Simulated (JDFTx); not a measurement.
Set up this calculation in JDFTx 1.7.0 (patched build), as the native input.

```yaml
Task: single point
Functional: PBEsol
Potentials_or_basis: PseudoDojo-SR-PBEsol-0.4.1-standard with smoothed tails
Cutoff: 1088 eV
Density_cutoff: 8708 eV
k_mesh: 8 × 8 × 4
Occupations: gaussian, width 0.1 eV
Spin: no spin polarisation
Local_potential_set_to_-Z/r_beyond: 6 bohr
Bands: 30
Density_cutoff_over_wavefunction_cutoff: 8
Max_SCF_steps: 100
SCF_threshold_on_the_energy: 1e-09 Ha
Solver_of_the_electrons: scf
Further_solve_for_the_empty_bands: yes
```

The system is HfTe2.

```
CELL_PARAMETERS angstrom
3.99240 0.00000 0.00000
-1.99620 3.45752 0.00000
0.00000 0.00000 7.03236
ATOMIC_POSITIONS crystal
Hf 0.00000 0.00000 0.00000
Te 0.66667 0.33333 0.75270
Te 0.33333 0.66667 0.24730
```

The cell is a database's computed one.

One way to write it, as run:

HfTe2.in

```
lattice \
    3.9924001523    -1.9962000762     0.0000000000 \
    0.0000000000     3.4575199540     0.0000000000 \
    0.0000000000     0.0000000000     7.0323627100
latt-scale 1.889726124626 1.889726124626 1.889726124626
coords-type Lattice
ion Hf     0.0000000000     0.0000000000     0.0000000000 1
ion Te     0.6666666667     0.3333333333     0.7526993500 1
ion Te     0.3333333333     0.6666666667     0.2473006500 1

ion-species pseudo/Hf.upf
ion-species pseudo/Te.upf
elec-cutoff 40 320
elec-ex-corr gga-PBEsol
kpoint-folding 8 8 4
elec-smearing Gauss 0.0018374661
elec-n-bands 30
electronic-SCF nIterations 100 energyDiffThreshold 1e-09
electronic-minimize nIterations 30 energyDiffThreshold 1e-7
converge-empty-states yes
forces-output-coords Cartesian

dump-name run.$VAR
dump End Ecomponents EigStats BandEigs Kpoints Forces Stress ElecDensity Dtot KEdensity
```

Potentials or basis: PseudoDojo-SR-PBEsol-0.4.1-standard with smoothed tails.

Launch:

```sh
$ jdftx -c 1 -i HfTe2.in -o HfTe2.out
```

It gave:

The pressure is -1.9 GPa. The largest force is 0.004 eV/Å. The band gap on the k mesh is none (metal or under the smearing width) and the loewdin charges are Hf +0.40; Te -0.12 e.

Caveat: the atomic charges don't sum to the cell's charge; this functional lacks dispersion, which binds the layers, so the pressure and a relaxed spacing across them are unreliable.

It took 8.5 min on 1 thread of Arm Neoverse V2, on a shared host, peak memory 0.51 GiB.
